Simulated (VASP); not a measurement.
# What a wider vacuum (Å) costs: charged layer

VASP 6.6.1. In each row only this setting changes. Both runs of a row used the same kind of processor and as many cores (4) on a shared host; rows can differ in both.

| Material | Functional | Atoms | Vacuum (Å), loosest | Time (s) | Vacuum (Å), tightest | Time (s) | Ratio |
|---|---|---|---|---|---|---|---|
| BN (sheet) | PBE | 2 | 8 | 15 | 18 | 44 | 2.9 |
| Bi₂Se₃ (sheet) | LDA | 5 | 8 | 26 | 18 | 59 | 2.3 |
| MoS₂ (sheet) | PBE | 3 | 6 | 22 | 18 | 63 | 2.8 |
| SnS₂ (sheet) | revPBE | 3 | 8 | 30 | 18 | 68 | 2.3 |
| MgI₂ (sheet) | PBE | 3 | 8 | 33 | 18 | 77 | 2.3 |
| Bi₂Te₃ (sheet) | RPBE | 5 | 8 | 55 | 18 | 91 | 1.7 |
| Al₂O₃ (sheet) | PBEsol | 5 | 6 | 42 | 18 | 105 | 2.5 |
| SnSe₂ (sheet) | RPBE | 3 | 8 | 89 | 18 | 247 | 2.8 |
| HfS₂ (sheet) | r2SCAN | 3 | 8 | 176 | 18 | 791 | 4.5 |

The tightest run takes 1.7 to 4.5 times as long as the loosest, 2.5 times in the median. These times include fixed costs, such as the start and steps that the setting doesn't touch.
